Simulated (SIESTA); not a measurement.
Crystal: Ga2AsP.

```
CELL_PARAMETERS angstrom
1.96511 1.13456 6.41726
-1.96511 1.13456 6.41726
0.00000 -2.26911 6.41726
ATOMIC_POSITIONS crystal
As 0.87507 0.87507 0.87507
Ga 0.49751 0.49751 0.49751
Ga 0.00244 0.00244 0.00244
P 0.37498 0.37498 0.37498
```

The cell comes from a database or a generator and needn't be the stable form of this composition.

```yaml
Program: SIESTA 5.4.2
Task: single point
Functional: PBEsol
Potentials_or_basis: PseudoDojo 0.4 standard (PBEsol files)
Basis: DZP (energy shift 0.003 Ry; two zetas on semicore shells)
Grid_cutoff: 800 Ry
Energy_shift: 0.003 Ry
k_mesh: 8 × 8 × 8
Occupations: fermi-dirac, width 0.05 eV
Spin: no spin polarisation
```

On this cell: pressure 0.3 GPa; largest force 0.062 eV/Å; band gap on the k mesh 1.07 eV, direct.

The same run follows on a disturbed copy (atoms moved at random, drawn with an rms of 0.05 Å):

```
CELL_PARAMETERS angstrom
1.96511 1.13456 6.41726
-1.96511 1.13456 6.41726
0.00000 -2.26911 6.41726
ATOMIC_POSITIONS crystal
As 0.87177 0.88306 0.86988
Ga 0.50048 0.48810 0.50169
Ga 0.99157 0.01256 0.00958
P 0.36914 0.37405 0.38261
```

Q: What does the disturbed cell give?

A: The energy moves by +7.9 meV/atom; pressure 0.4 GPa; largest force 0.673 eV/Å; band gap on the k mesh 0.83 eV, direct.

Forces on the atoms (eV/Å):
```
As   0.489 -0.376  0.266
Ga  -0.498  0.341  0.176
Ga   0.287 -0.046 -0.410
P   -0.278  0.081 -0.033
```

Stress tensor (GPa, compression positive):
```
 0.94 -0.33  0.32
-0.33  0.15 -0.32
 0.32 -0.32  0.07
```

Caveats: the basis of atomic orbitals isn't converged, which shifts pressures, moduli and gaps.

A k mesh can miss the band edges.

Timing: of two timed runs behind this (PBEsol single point; inputs of 4 atoms), the shorter took 8.5 min of wall time and the longer 8.9 min, on one thread of Intel Xeon 6975P-C (Granite Rapids). Launch command of the longer: `siesta < Ga2AsP.fdf > Ga2AsP.out 2>&1`. The hosts were shared, so the times are rough.
